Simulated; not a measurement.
The cell is a 16-atom cell of In₃Ru (P4_2/mnm) from a materials database; cell and atoms were relaxed with r2SCAN. Space group P4_2/mnm (No. 136), tetragonal; conventional cell a = 7.022 Å, c = 7.299 Å, 22.49 Å³ an atom. In has 3 Ru at 2.69–2.78 Å and 3 In at 3.08–3.17 Å; In has 2 Ru at 2.65 Å and 4 In at 3.17 Å; Ru has 8 In at 2.65–2.78 Å.

```cif
data_structure
_symmetry_space_group_name_H-M 'P4_2/mnm'
_symmetry_Int_Tables_number 136
_cell_length_a 7.0219
_cell_length_b 7.0219
_cell_length_c 7.2989
_cell_angle_alpha 90.000
_cell_angle_beta 90.000
_cell_angle_gamma 90.000
_cell_volume 359.88
loop_
_atom_site_label
_atom_site_type_symbol
_atom_site_symmetry_multiplicity
_atom_site_Wyckoff_symbol
_atom_site_fract_x
_atom_site_fract_y
_atom_site_fract_z
_atom_site_occupancy
In1 In 8 j 0.15521 0.15521 0.26359 1
In2 In 4 c 0.50000 0.00000 0.00000 1
Ru1 Ru 4 f 0.65598 0.65598 0.00000 1
```

4 runs of a PAW code on this cell differ in the functional (and in the settings that go with it). Levels are in eV from each run's valence top; v1 is the last filled band, c1 the first empty one.

Run A, mean stress +2.6 GPa (compression positive):

| point | v4 | v3 | v2 | v1 | c1 | c2 |
| --- | --- | --- | --- | --- | --- | --- |
| Γ | -0.58 | -0.53 | -0.53 | -0.51 | 0.54 | 0.56 |
| X | -0.64 | -0.64 | -0.55 | -0.55 | 0.52 | 0.52 |
| M | -0.80 | -0.80 | -0.25 | -0.25 | 0.37 | 0.37 |
| Z | -0.75 | -0.75 | -0.68 | -0.68 | 0.32 | 0.32 |
| R | -0.86 | -0.86 | -0.30 | -0.30 | 0.58 | 0.58 |
| A | -0.11 | -0.11 | -0.09 | -0.09 | 0.70 | 0.70 |

Run B, mean stress 0.0 GPa (compression positive):

| point | v4 | v3 | v2 | v1 | c1 | c2 |
| --- | --- | --- | --- | --- | --- | --- |
| Γ | -0.61 | -0.55 | -0.53 | -0.53 | 0.69 | 0.69 |
| X | -0.67 | -0.67 | -0.54 | -0.54 | 0.65 | 0.65 |
| M | -0.78 | -0.78 | -0.28 | -0.28 | 0.51 | 0.51 |
| Z | -0.75 | -0.75 | -0.72 | -0.72 | 0.46 | 0.46 |
| R | -0.88 | -0.88 | -0.27 | -0.27 | 0.72 | 0.72 |
| A | -0.14 | -0.14 | -0.08 | -0.08 | 0.86 | 0.86 |

Run C, mean stress -0.7 GPa (compression positive):

| point | v4 | v3 | v2 | v1 | c1 | c2 |
| --- | --- | --- | --- | --- | --- | --- |
| Γ | -1.04 | -0.68 | -0.68 | -0.62 | 1.37 | 1.49 |
| X | -0.93 | -0.93 | -0.71 | -0.71 | 1.50 | 1.50 |
| M | -1.00 | -1.00 | -0.43 | -0.43 | 1.39 | 1.39 |
| Z | -1.11 | -1.11 | -0.95 | -0.95 | 1.26 | 1.26 |
| R | -1.11 | -1.11 | -0.35 | -0.35 | 1.52 | 1.52 |
| A | -0.18 | -0.18 | -0.12 | -0.12 | 1.74 | 1.74 |

Run D, mean stress -0.6 GPa (compression positive):

| point | v4 | v3 | v2 | v1 | c1 | c2 |
| --- | --- | --- | --- | --- | --- | --- |
| Γ | -0.96 | -0.64 | -0.64 | -0.58 | 0.80 | 0.89 |
| X | -0.86 | -0.86 | -0.67 | -0.67 | 0.88 | 0.88 |
| M | -0.94 | -0.94 | -0.38 | -0.38 | 0.77 | 0.77 |
| Z | -1.03 | -1.03 | -0.90 | -0.90 | 0.66 | 0.66 |
| R | -1.06 | -1.06 | -0.32 | -0.32 | 0.92 | 0.92 |
| A | -0.14 | -0.14 | -0.10 | -0.10 | 1.14 | 1.14 |

Question: Match the runs to PBE, r2SCAN, HSE06, PBE0.

Answer: A is PBE, B is r2SCAN, C is PBE0, D is HSE06. In order of the gap: PBE 0.24, r2SCAN 0.38, HSE06 0.57, PBE0 1.18 eV. The stress vanishes for r2SCAN, which relaxed the cell.

(Simulation; spin polarisation is off.)

Spin-orbit coupling is left out, which matters wherever the heavy atoms make up the band edges.

The program warns that its thresholds are loose for a hybrid's stress.

The meshes of the hybrids are coarse, so their gaps aren't converged to the digits shown.

Wall times with 16 atoms in the input: PBE band structure, 12 s; PBE relaxation, 15 s; r2SCAN relaxation, 17 s; r2SCAN single point, 25 s; PBE0 single point, 1.8 min; HSE06 single point, 2.1 min. They ran on one NVIDIA H100 GPU, with 2 threads of AMD EPYC 7R13 (Zen 3). Each time covers all that its run computed. The hosts were shared, so the times are rough. The program was a development build.
